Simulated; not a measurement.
**LiMg: enthalpy under pressure, worked through**

Theory: DFT PBE, scalar-relativistic, plane waves, PAW. (420 eV cutoff, 12×12×12 k-mesh, Gaussian smearing of 0.10 eV, no spin polarisation)

Starting point, cell and atoms relaxed:

```xyz
2
Lattice="3.4313 0.0000 0.0000 0.0000 3.4313 0.0000 0.0000 0.0000 3.4313" Properties=species:S:1:pos:R:3 pbc="T T T"
Li    0.0000    0.0000    0.0000
Mg    1.7156    1.7156    1.7156
```

Cell and atoms were relaxed at each target pressure within the start's symmetry (Pm-3m), at zero temperature; other phases can be more stable under pressure. H = E + PV with P the target; E is the free energy at the smearing used, whose derivative the pressure is, per atom and counted from zero pressure. The mesh named is that at zero pressure; some other pressures ran on another.

```
P (GPa) V (Å³/atom) E − E0 (meV) H − H0 (meV)
      0       20.199           0.0           0.0
      2       18.885           7.8         243.5
      5       17.433          38.8         582.9
     10       15.817         110.9        1098.2
     20       13.805         293.6        2016.8
     40       11.610         689.5        3588.1
```

Thermodynamics gives dH/dP = V along a relaxed path. Integrate V over P by the trapezoid rule and compare with the computed enthalpies.

With 1 eV/Å³ = 160.22 GPa, each step adds the mean volume times ΔP / 160.22:
```tsv
P (GPa)	∫V dP (meV)	H − H0 (meV)	difference (meV)
2	243.9	243.5	0.4
5	584.0	582.9	1.1
10	1102.8	1098.2	4.6
20	2027.2	2016.8	10.4
40	3613.5	3588.1	25.4
```

V(P) curves upward, so the trapezoid rule runs high; integrating a smooth curve through the same points puts that excess at about 23.5 meV at 40 GPa, against the 25.4 meV found.

At 40 GPa, how much of the enthalpy change is stored energy and how much is the PV term?

E rises by 689 meV/atom and PV is 40 × 11.610 / 160.22 = 2899 meV/atom, so PV makes 81 % of ΔH. So between rival structures at high pressure a small difference in volume can outweigh the difference in energy: 1 % of this volume is worth 29.0 meV/atom at this pressure.

What bulk modulus do the lowest pressures give?

From the pressures that the runs reached, -1.96 GPa (22.126 Å³) and 1.99 GPa (18.885 Å³), B = −ΔP/Δln V = 3.95 / 0.1584 = 25 GPa, a mean over that range.

Timing: 7 of the runs behind this (inputs of 2 atoms) needed 1.8 to 7.6 s of wall time each (median 5.5 s), on 1 to 2 threads of Intel Xeon 6975P-C (Granite Rapids), where recorded. Among them: PBE cell relaxation, 1.8 s on 2 threads. Some hosts were shared, and the program was a development build.
